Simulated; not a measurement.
## SiS2 with Cr replacing Si: gradients before and after relaxing the atoms

Start: a supercell of SiS2 (space group Ibam) built from a Materials Project structure (computed, not necessarily an observed phase), with all atoms left at the host's positions.

```yaml
crystal:
  lattice:
    - [-2.87469, 4.91045, 8.32306]
    - [5.74938, -9.82090, 0.00000]
    - [5.74938, 9.82090, -5.54871]
  atoms:
    - { symbol: Cr, position: [0.50000, 0.25000, 0.00000] }
    - { symbol: Si, position: [0.50000, 0.25000, 0.50000] }
    - { symbol: Si, position: [0.83333, 0.91667, 0.00000] }
    - { symbol: Si, position: [0.83333, 0.91667, 0.50000] }
    - { symbol: Si, position: [0.16667, 0.58333, 0.00000] }
    - { symbol: Si, position: [0.16667, 0.58333, 0.50000] }
    - { symbol: Si, position: [0.16667, 0.08333, 0.00000] }
    - { symbol: Si, position: [0.16667, 0.08333, 0.50000] }
    - { symbol: Si, position: [0.50000, 0.75000, 0.00000] }
    - { symbol: Si, position: [0.50000, 0.75000, 0.50000] }
    - { symbol: Si, position: [0.83333, 0.41667, 0.00000] }
    - { symbol: Si, position: [0.83333, 0.41667, 0.50000] }
    - { symbol: S, position: [0.56110, 0.23746, 0.34165] }
    - { symbol: S, position: [0.56110, 0.23746, 0.84165] }
    - { symbol: S, position: [0.89444, 0.90413, 0.34165] }
    - { symbol: S, position: [0.89444, 0.90413, 0.84165] }
    - { symbol: S, position: [0.22777, 0.57079, 0.34165] }
    - { symbol: S, position: [0.22777, 0.57079, 0.84165] }
    - { symbol: S, position: [0.10556, 0.09587, 0.15835] }
    - { symbol: S, position: [0.10556, 0.09587, 0.65835] }
    - { symbol: S, position: [0.43890, 0.76254, 0.15835] }
    - { symbol: S, position: [0.43890, 0.76254, 0.65835] }
    - { symbol: S, position: [0.77223, 0.42921, 0.15835] }
    - { symbol: S, position: [0.77223, 0.42921, 0.65835] }
    - { symbol: S, position: [0.30461, 0.99396, 0.45691] }
    - { symbol: S, position: [0.30461, 0.99396, 0.95691] }
    - { symbol: S, position: [0.63794, 0.66062, 0.45691] }
    - { symbol: S, position: [0.63794, 0.66062, 0.95691] }
    - { symbol: S, position: [0.97127, 0.32729, 0.45691] }
    - { symbol: S, position: [0.97127, 0.32729, 0.95691] }
    - { symbol: S, position: [0.36206, 0.33938, 0.04309] }
    - { symbol: S, position: [0.36206, 0.33938, 0.54309] }
    - { symbol: S, position: [0.69539, 0.00604, 0.04309] }
    - { symbol: S, position: [0.69539, 0.00604, 0.54309] }
    - { symbol: S, position: [0.02873, 0.67271, 0.04309] }
    - { symbol: S, position: [0.02873, 0.67271, 0.54309] }
```

Sites (sets of like atoms) are named by element and the number of their first atom in this list.

Method: Kohn–Sham DFT, PBE, plane waves and PAW, scalar-relativistic, collinear spin, 420 eV cutoff, Γ-centred 3×3×2 k-points, Fermi–Dirac smearing 0.01 eV, cell charge -1. Start moments as typed (μB): 3 on each Cr, none on the rest.

The largest force at the start is 2.0 eV/Å. Relaxing the ions at fixed cell moves them by 0.190 Å at most (atom 26, S) and 0.070 Å rms.

```csv
site,atom,moved (Å),first shell before,first shell after,V_zz before (10²¹ V/m²),η before
Cr,1,0.023,4 S at 2.13 Å,4 S at 2.27 Å,2.52,0.22
Si3,3,0.056,4 S at 2.13 Å,4 S at 2.12–2.15 Å,-0.55,0.54
Si4,4,0.030,4 S at 2.13 Å,4 S at 2.14 Å,-0.50,0.45
Si5,5,0.004,4 S at 2.13 Å,4 S at 2.12–2.15 Å,0.58,0.78
Si7,7,0.068,4 S at 2.13 Å,4 S at 2.09–2.18 Å,1.15,0.10
Si9,9,0.021,4 S at 2.13 Å,4 S at 2.13–2.14 Å,-0.46,0.62
Si11,11,0.024,4 S at 2.13 Å,4 S at 2.09–2.17 Å,1.00,0.10
S14,14,0.146,"1 Cr at 2.13 Å, 1 Si at 2.13 Å, angle 81°","1 Si at 2.09 Å, 1 Cr at 2.27 Å, angle 80°",9.73,0.33
S16,16,0.106,"2 Si at 2.13 Å, angle 81°","2 Si at 2.12–2.18 Å, angle 80°",-12.58,0.61
S26,26,0.190,"1 Si at 2.13 Å, 1 Cr at 2.13 Å, angle 81°","1 Si at 2.09 Å, 1 Cr at 2.27 Å, angle 80°",9.85,0.31
S30,30,0.059,"2 Si at 2.13 Å, angle 81°","2 Si at 2.12–2.17 Å, angle 80°",-12.48,0.67
S35,35,0.059,"2 Si at 2.13 Å, angle 81°","2 Si at 2.12–2.17 Å, angle 80°",-12.49,0.67
```

(1) How do the gradients change?

Answers

(1) 

| site | atom | V_zz after | η after | change of V_zz |
| --- | --- | --- | --- | --- |
| Cr | 1 | 2.78 | 0.16 | +0.26 |
| Si3 | 3 | 0.55 | 0.41 | – |
| Si4 | 4 | -0.41 | 0.58 | +0.09 |
| Si5 | 5 | 0.81 | 0.64 | +0.23 |
| Si7 | 7 | 2.05 | 0.92 | +0.90 |
| Si9 | 9 | 0.22 | 0.55 | – |
| Si11 | 11 | 1.79 | 0.87 | +0.79 |
| S14 | 14 | 7.84 | 0.89 | -1.89 |
| S16 | 16 | -13.20 | 0.43 | -0.62 |
| S26 | 26 | 7.84 | 0.86 | -2.01 |
| S30 | 30 | -13.06 | 0.45 | -0.58 |
| S35 | 35 | -13.06 | 0.45 | -0.57 |

The largest change of V_zz along a kept axis is on S26, from 9.85 to 7.84. The whole tensor moves most on S14, by 3.22 along its most changed direction. In per cent, |V_zz| changes by +11 on Cr, -18 to +79 on Si, -20 to +5 on S (all sites that start above 0.5, bar those whose gradient vanishes or changes sign or whose main axis turns by over 40°). Where |V_zz| stays above 0.1 and the axes keep their order, η moves most on Si7, from 0.10 to 0.92. On Si11, Si5 V_xx and V_yy change places (or their axes turn by over 50°), so the two values of η hide a larger change. On Si3, Si9 the largest principal value lies along another axis in the second run, so the two V_zz can't be compared directly. The table leaves out 19 of the 31 sites, with |V_zz| up to 13.43; their tensors move by 1.45 at most along any direction. The statements above cover all sites. The host's own positions weren't relaxed first, so part of the change far from the defect can be the host's relaxation.

The defect repeats with the cell of 36 atoms, so it feels its images: sites between two images don't show the values beside a lone defect, and zeros or small values of η there can come from the images' arrangement. S and Si carry a gradient in the pure host already, so the values there aren't the defect's effect alone. A uniform background compensates the cell's charge.
Before: With a gap of 0.7 eV on this mesh, small gradients can still move by 0.1 × 10²¹ V/m² or more as the k-mesh gets denser. The neighbours have not yet relaxed around the defect (largest force 2.0 eV/Å), so a real crystal will differ.
After: With a gap of 0.9 eV on this mesh, small gradients can still move by 0.1 × 10²¹ V/m² or more as the k-mesh gets denser.

Cost: of two timed runs behind this (inputs of 36 atoms), the shorter took 3.1 min of wall time and the longer 8.5 min, on 4 threads of Arm Neoverse V1. Launch command: `dft run input.yaml --threads 4 --pin off --max-ram 8192MiB --backend cpu --events-out ev --progress --plain --runs-dir out`. The machines were shared, and the program was a development build.
